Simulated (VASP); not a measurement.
Mg3Sb2, 5 atoms in the cell. Symmetry: P-3m1, No. 164, trigonal system. Conventional cell: a = 4.582 Å, b = 4.582 Å, c = 7.244 Å, α = 90.00°, β = 90.00°, γ = 120.00°. Around Sb (site symmetry 3m) lie 7 Mg at 2.82 to 3.15 Å. Mg (site symmetry -3m) is surrounded by 6 Sb at 3.15 Å. Around Mg (site symmetry 3m) lie 4 Sb at 2.82 to 2.86 Å. 

| Quantity | Value |
| --- | --- |
| Program | VASP 6.6.1 |
| Task | relaxation of cell and atoms |
| Functional | PBE |
| Dispersion | D4 |
| Potentials or basis | VASP PAW PBE potentials, release 64 (Sb, Mg) |
| Cutoff | 600 eV |
| k mesh | 7 × 7 × 4 |
| Occupations | fermi-dirac, width 0.05 eV |
| Spin | no spin polarisation |
| Further INCAR settings | ALGO = Normal; EDIFF = 1e-06; IBRION = 2; EDIFFG = -0.005; NSW = 60; ISIF = 3 |

Potentials or basis: VASP PAW PBE potentials, release 64 (Sb, Mg).

Command:

```console
$ cat potpaw_PBE.64/Sb/POTCAR potpaw_PBE.64/Mg/POTCAR > POTCAR
$ mpirun -np 1 vasp_std > vasp.out
```

Hardware: 1 thread of AMD EPYC 9R45 (Zen 5), on a shared host.

Question: Estimate the wall time of this run.

Answer: Run time: 3 min on 1 thread of AMD EPYC 9R45 (Zen 5) (shared host), peak memory 0.31 GiB. Counts: scf iterations 58, k points 28, ion steps 10.
